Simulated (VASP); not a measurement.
A run of VASP 6.6.1 is set up as follows.

The input POSCAR:

```
SnS
1.0
    0.0000000000      3.2651420000      3.2651420000
    3.2651420000      0.0000000000      3.2651420000
    3.2651420000      3.2651420000      0.0000000000
Sn S
1 1
Direct
    0.0000000000      0.0000000000      0.0000000000
    0.2500000000      0.2500000000      0.2500000000
```

Contents of INCAR.step1:

```
PREC = Accurate
ENCUT = 450
EDIFF = 1E-8
ISMEAR = 0
SIGMA = 0.01
LREAL = False
LASPH = True
NELM = 100
ALGO = Normal
LWAVE = True
LCHARG = False
```

The input INCAR.step2:

```
PREC = Accurate
ENCUT = 450
EDIFF = 1E-8
ISMEAR = 0
SIGMA = 0.01
LREAL = False
LASPH = True
NELM = 1
ALGO = Exact
LWAVE = True
LCHARG = False
NBANDS = 168
LOPTICS = True
ISTART = 1
```

Contents of INCAR.step3:

```
PREC = Accurate
ENCUT = 450
EDIFF = 1E-8
ISMEAR = 0
SIGMA = 0.01
LREAL = False
LASPH = True
ALGO = EVGW0
LWAVE = True
LCHARG = False
NELMGW = 1
NBANDS = 168
ENCUTGW = 100
NOMEGA = 48
PRECFOCK = Fast
ISTART = 1
NBANDSGW = 18
```

File INCAR.step4:

```
PREC = Accurate
ENCUT = 450
EDIFF = 1E-8
ISMEAR = 0
SIGMA = 0.01
LREAL = False
LASPH = True
ALGO = BSE
LWAVE = False
LCHARG = False
NBANDS = 168
ENCUTGW = 100
NBANDSO = 4
NBANDSV = 4
ANTIRES = 0
OMEGAMAX = 20
PRECFOCK = Fast
ISTART = 1
NBSEEIG = 10
```

File KPOINTS:

```
Automatic mesh
0
Gamma
  5 5 5
```

Potentials or basis: VASP PAW LDA potentials, release 64 (Sn_d_GW, S_GW).

Command:

```console
$ cat potpaw_LDA.64/Sn_d_GW/POTCAR potpaw_LDA.64/S_GW/POTCAR > POTCAR
$ cp INCAR.step1 INCAR
$ mpirun -np 1 vasp_std > vasp.out
$ cp INCAR.step2 INCAR
$ mpirun -np 1 vasp_std > vasp.out
$ cp INCAR.step3 INCAR
$ mpirun -np 1 vasp_std > vasp.out
$ cp INCAR.step4 INCAR
$ mpirun -np 1 vasp_std > vasp.out
```

**Question.** What does it give for the quasiparticle gap?

**Answer.** 0.78 eV.

**Question.** What does it give for the least direct quasiparticle gap?

**Answer.** 1.20 eV.

**Question.** What does it give for the band gap on the k mesh, mean-field level?

**Answer.** 0.39 eV, indirect (least direct gap 0.75 eV).

Dielectric function (mean over the directions given):
```tsv
energy (eV)	real part	imaginary part
0.32	9.49	0.09
0.80	10.39	0.43
1.28	12.19	1.13
1.76	17.59	6.81
2.32	5.09	5.71
2.80	10.75	2.62
3.28	6.89	14.38
3.76	10.81	5.76
4.32	-1.97	14.43
4.80	-2.44	5.78
5.29	-1.91	5.56
5.85	-4.67	5.75
6.33	-1.39	4.59
6.81	-0.55	4.58
7.29	-2.62	2.58
7.85	-1.16	2.03
8.33	-0.36	1.27
8.81	-0.73	1.81
9.37	-0.73	2.10
9.85	-1.71	1.02
10.33	-0.76	1.20
10.81	-1.76	0.64
11.37	-0.61	0.16
11.85	-0.32	0.90
12.33	-0.51	0.10
12.89	-0.18	0.28
13.37	-0.19	0.10
13.85	-0.08	0.06
14.33	0.05	0.02
14.89	0.16	0.02
15.38	0.23	0.01
15.86	0.29	0.01
16.42	0.35	0.01
16.90	0.40	0.01
17.38	0.44	0.01
17.86	0.47	0.01
18.42	0.51	0.01
18.90	0.54	0.01
19.38	0.56	0.01
19.94	0.59	0.00
```

Caveat: bands, screening cutoff and mesh are small and nothing is extrapolated, so the quasiparticle values aren't converged; spectra need much finer meshes, so this one isn't converged; spin-orbit coupling is left out, which moves the levels of the heavy elements; an odd mesh through Γ misses points on the zone boundary, where band edges often lie.

The VASP run behind this (2 atoms in its input) took 11 min of wall time on one MPI rank of AMD EPYC 9R45 (Zen 5). The host was shared with other jobs.
